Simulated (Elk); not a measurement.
**Where the states of CoO lie**

```cif
data_structure
_symmetry_space_group_name_H-M 'I4/mmm'
_symmetry_Int_Tables_number 139
_cell_length_a 3.0160
_cell_length_b 3.0160
_cell_length_c 4.2145
_cell_angle_alpha 90.000
_cell_angle_beta 90.000
_cell_angle_gamma 90.000
_cell_volume 38.34
loop_
_atom_site_label
_atom_site_type_symbol
_atom_site_symmetry_multiplicity
_atom_site_Wyckoff_symbol
_atom_site_fract_x
_atom_site_fract_y
_atom_site_fract_z
_atom_site_occupancy
Co1 Co 2 a 0.00000 0.00000 0.00000 1
O1 O 2 b 0.00000 0.00000 0.50000 1
```

The runs use the primitive cell with vectors (-1.508, 1.508, 2.107), (1.508, -1.508, 2.107), (1.508, 1.508, -2.107) Å, to which the k mesh refers.

The cell comes from COD entry 1528838, which wasn't checked; take it as a given geometry.

Semilocal functionals without U often leave such compounds metallic or with too small a gap, and the real magnetic order may differ.

Runs of this kind can end on a higher state of the open shell or of the magnetic order, so this needn't be the ground state of the method.

All numbers below come from DFT, PBE, all-electron APW+lo, Dirac cores, scalar-relativistic bands (Elk 11.2.3 with local patches).

Settings: a Γ-centred 13×13×13 k mesh, Fermi–Dirac smearing of 0.0816 eV, R·Kmax = 8 on the mean sphere radius, lmax = 10, spin-polarised from start moments Co1 up, ending with a cell moment of 2.86 μB; no run of a second program bears this one out, and levels, gaps and moments can depend on Elk's basis and start.

States per eV and cell, averaged over 0.4 eV, from -8.2 to 6.6 eV, with energies (bin centres) from the Fermi level; empty bins are left out. The partial columns, the largest 3 alone, are parts inside the muffin-tin spheres by angular momentum, or the part between the spheres (interstitial), summed over atoms of an element and both spins.

```json
{"E (eV)": "-8.1", "spin-up": "0.09", "spin-down": "0.00", "Co d": "0.01", "O p": "0.03", "interstitial": "0.04"}
{"E (eV)": "-7.7", "spin-up": "0.32", "spin-down": "0.04", "Co d": "0.04", "O p": "0.14", "interstitial": "0.14"}
{"E (eV)": "-7.4", "spin-up": "0.74", "spin-down": "0.19", "Co d": "0.11", "O p": "0.37", "interstitial": "0.36"}
{"E (eV)": "-7.0", "spin-up": "0.87", "spin-down": "0.45", "Co d": "0.14", "O p": "0.55", "interstitial": "0.50"}
{"E (eV)": "-6.6", "spin-up": "0.40", "spin-down": "0.93", "Co d": "0.12", "O p": "0.58", "interstitial": "0.51"}
{"E (eV)": "-6.2", "spin-up": "1.11", "spin-down": "0.61", "Co d": "0.37", "O p": "0.72", "interstitial": "0.53"}
{"E (eV)": "-5.8", "spin-up": "1.77", "spin-down": "0.29", "Co d": "0.62", "O p": "0.85", "interstitial": "0.53"}
{"E (eV)": "-5.4", "spin-up": "1.11", "spin-down": "0.58", "Co d": "0.42", "O p": "0.74", "interstitial": "0.46"}
{"E (eV)": "-5.0", "spin-up": "0.72", "spin-down": "0.94", "Co d": "0.36", "O p": "0.78", "interstitial": "0.45"}
{"E (eV)": "-4.7", "spin-up": "0.42", "spin-down": "1.64", "Co d": "0.42", "O p": "1.05", "interstitial": "0.53"}
{"E (eV)": "-4.3", "spin-up": "0.16", "spin-down": "1.23", "Co d": "0.25", "O p": "0.74", "interstitial": "0.35"}
{"E (eV)": "-3.9", "spin-up": "0.07", "spin-down": "0.56", "Co d": "0.12", "O p": "0.34", "interstitial": "0.16"}
{"E (eV)": "-3.5", "spin-up": "0.20", "spin-down": "0.23", "Co d": "0.18", "O p": "0.15", "interstitial": "0.08"}
{"E (eV)": "-3.1", "spin-up": "0.82", "spin-down": "0.09", "Co d": "0.70", "O p": "0.09", "interstitial": "0.10"}
{"E (eV)": "-2.7", "spin-up": "2.08", "spin-down": "0.01", "Co d": "1.85", "O p": "0.07", "interstitial": "0.15"}
{"E (eV)": "-2.3", "spin-up": "2.43", "spin-down": "0.01", "Co d": "2.17", "O p": "0.10", "interstitial": "0.15"}
{"E (eV)": "-2.0", "spin-up": "2.88", "spin-down": "0.09", "Co d": "2.44", "O p": "0.29", "interstitial": "0.19"}
{"E (eV)": "-1.6", "spin-up": "1.72", "spin-down": "0.26", "Co d": "1.48", "O p": "0.29", "interstitial": "0.16"}
{"E (eV)": "-1.2", "spin-up": "0.89", "spin-down": "0.56", "Co d": "1.01", "O p": "0.26", "interstitial": "0.15"}
{"E (eV)": "-0.8", "spin-up": "0.78", "spin-down": "1.00", "Co d": "1.29", "O p": "0.29", "interstitial": "0.17"}
{"E (eV)": "-0.4", "spin-up": "0.72", "spin-down": "1.76", "Co d": "1.93", "O p": "0.33", "interstitial": "0.19"}
{"E (eV)": "0.0", "spin-up": "0.40", "spin-down": "3.20", "Co d": "3.08", "O p": "0.29", "interstitial": "0.21"}
{"E (eV)": "0.4", "spin-up": "0.03", "spin-down": "1.13", "Co d": "1.03", "O p": "0.06", "interstitial": "0.06"}
{"E (eV)": "0.7", "spin-up": "0.00", "spin-down": "0.75", "Co d": "0.64", "O p": "0.04", "interstitial": "0.05"}
{"E (eV)": "1.1", "spin-up": "0.00", "spin-down": "1.21", "Co d": "1.01", "O p": "0.07", "interstitial": "0.08"}
{"E (eV)": "1.5", "spin-up": "0.01", "spin-down": "1.02", "Co d": "0.81", "O p": "0.10", "interstitial": "0.07"}
{"E (eV)": "1.9", "spin-up": "0.01", "spin-down": "0.90", "Co d": "0.68", "O p": "0.13", "interstitial": "0.06"}
{"E (eV)": "2.3", "spin-up": "0.02", "spin-down": "0.77", "Co d": "0.56", "O p": "0.15", "interstitial": "0.05"}
{"E (eV)": "2.7", "spin-up": "0.03", "spin-down": "0.33", "Co d": "0.23", "O p": "0.08", "interstitial": "0.03"}
{"E (eV)": "3.1", "spin-up": "0.04", "spin-down": "0.02", "Co d": "0.00", "O p": "0.01", "interstitial": "0.03"}
{"E (eV)": "3.4", "spin-up": "0.05", "spin-down": "0.03", "Co d": "0.00", "O p": "0.02", "interstitial": "0.03"}
{"E (eV)": "3.8", "spin-up": "0.06", "spin-down": "0.04", "Co d": "0.00", "O p": "0.02", "interstitial": "0.04"}
{"E (eV)": "4.2", "spin-up": "0.08", "spin-down": "0.05", "Co d": "0.00", "O p": "0.03", "interstitial": "0.05"}
{"E (eV)": "4.6", "spin-up": "0.11", "spin-down": "0.07", "Co d": "0.01", "O p": "0.04", "interstitial": "0.07"}
{"E (eV)": "5.0", "spin-up": "0.15", "spin-down": "0.09", "Co d": "0.01", "O p": "0.06", "interstitial": "0.10"}
{"E (eV)": "5.4", "spin-up": "0.20", "spin-down": "0.14", "Co d": "0.01", "O p": "0.07", "interstitial": "0.16"}
{"E (eV)": "5.8", "spin-up": "0.24", "spin-down": "0.19", "Co d": "0.01", "O p": "0.09", "interstitial": "0.20"}
{"E (eV)": "6.1", "spin-up": "0.31", "spin-down": "0.20", "Co d": "0.02", "O p": "0.10", "interstitial": "0.23"}
{"E (eV)": "6.5", "spin-up": "0.31", "spin-down": "0.23", "Co d": "0.02", "O p": "0.10", "interstitial": "0.24"}
```

(1) Which of the resolved shells contributes most within 0.3 eV of the Fermi level?

(2) Where is the centre of the filled Co d states between -15 eV and the top of the filled states?

Answers

(1) Co d, with 86 % of all states there; O p follows with 8 %.

(2) -2.24 eV from the Fermi level.

The Elk run behind this (2 atoms in its input) took 5.7 min (wall time) on one thread (processor not recorded).
